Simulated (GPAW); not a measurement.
**SnS2 (Berndtite-2T) in GPAW: convergence with response cutoff (eV)**

The system is SnS2 (Berndtite-2T).

```
CELL_PARAMETERS angstrom
3.63900 0.00000 0.00000
-1.81950 3.15147 0.00000
0.00000 0.00000 5.86800
ATOMIC_POSITIONS crystal
Sn 0.00000 0.00000 0.00000
S 0.66667 0.33333 0.75000
S 0.33333 0.66667 0.25000
```

| Item | Value |
| --- | --- |
| Program | GPAW 26.7.0 |
| Task | G0W0 quasiparticle levels |
| Functional | LDA |
| Potentials or basis | the program's PAW data sets (release 1.2.1) made for this functional |
| Cutoff | 400 eV |
| Basis | pw |
| k mesh | 4 × 4 × 2 |
| Occupations | fermi-dirac, width 0.001 eV |
| Spin | no spin polarisation |
| Frequency | ppa |
| Extrapolate | no |
| Qp bands | 1 |
| Response ecut | 40 eV |
| Maxiter | 150 |
| Integrate gamma | WS |
| Vertex | none |
| All k | no |
| Response bands | 38 |

These are the settings of the first run; the series varies response cutoff (eV), with any setting tied to it.

Hardware: 1 thread of Arm Neoverse V1 (shared host).

Q: The values tried are 40, 60, 80, 100, 125, 150, 200, 250, loosest first. From which on does the quasiparticle gap at the points computed stay within 0.05 eV of the tightest run that finished?

A: From 100 on.

| response cutoff (eV) | quasiparticle gap at the points computed (eV) | SCF cycles | CPU time (s) | peak memory (GiB) |
| --- | --- | --- | --- | --- |
| 40 | 2.317 | 11 | 36 | 0.36 |
| 60 | 2.300 | 11 | 48 | 0.36 |
| 80 | 2.316 | 11 | 66 | 0.36 |
| 100 | 2.337 | 11 | 92 | 0.36 |
| 125 | 2.350 | 11 | 140 | 0.37 |
| 150 | 2.361 | 11 | 210 | 0.39 |
| 200 | 2.373 | 11 | 510 | 0.51 |
| 250 | 2.381 | 11 | 1200 | 0.67 |

The tightest run that finished is the yardstick and may itself not be fully converged.

Caveat, for the tightest run too: the k mesh is coarse (spacing up to 0.54 Å⁻¹), so the values aren't converged; the quasiparticle gap is taken among the few k points that were corrected; the long-wavelength limit can be off by a per cent or two; spin-orbit coupling is left out, which moves the levels of the heavy elements.
